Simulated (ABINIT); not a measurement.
The system is CaHg2.

```xyz
3
Lattice="5.4058 0.0000 0.0000 -2.7029 4.6816 0.0000 0.0000 0.0000 3.5899" Properties=species:S:1:pos:R:3 pbc="T T T"
Hg    0.0000    3.1210    0.1909
Hg    2.7029    1.5605    3.3990
Ca    0.0000    0.0000    0.0000
```

The cell comes from a database or a generator and needn't be the stable form of this composition.

| Quantity | Value |
| --- | --- |
| Program | ABINIT 10.8.3 (patched build) |
| Task | single point |
| Functional | PBE |
| Potentials or basis | JTH PAW PBE v2.0 |
| Cutoff | 517 eV |
| k mesh | 6 × 6 × 8 |
| Occupations | fermi-dirac, width 0.05 eV |
| Spin | no spin polarisation |

On this cell: pressure 0.1 GPa; largest force 0.048 eV/Å; band gap on the k mesh none (metal or under the smearing width).

The same run follows on a disturbed copy (atoms moved at random, drawn with an rms of 0.05 Å):

```
Hg Ca
1.0
     5.40581    0.00000    0.00000
    -2.70290    4.68157    0.00000
     0.00000    0.00000    3.58987
Hg Ca
2 1
Direct
  0.33044 0.66712 0.05361
  0.66686 0.33645 0.95317
  0.99402 0.99539 0.99297
```

What does the disturbed cell give?

The energy (extrapolated to zero smearing) moves by +0.8 meV/atom; pressure 0.1 GPa; largest force 0.124 eV/Å; band gap on the k mesh none (metal or under the smearing width).

Forces on the atoms (eV/Å):
```
Hg   0.008 -0.027  0.063
Hg  -0.035 -0.089 -0.028
Ca   0.027  0.116 -0.035
```

Stress tensor (GPa, compression positive):
```
 0.28 -0.03  0.01
-0.03  0.41  0.01
 0.01  0.01 -0.31
```

Cost: of two timed runs behind this (PBE single point; inputs of 3 atoms), the shorter took 96 s of wall time and the longer 20 min, on one thread of Intel Xeon 6975P-C (Granite Rapids). Launch command: `abinit run.abi > log 2>&1`. The hosts were shared with other jobs.
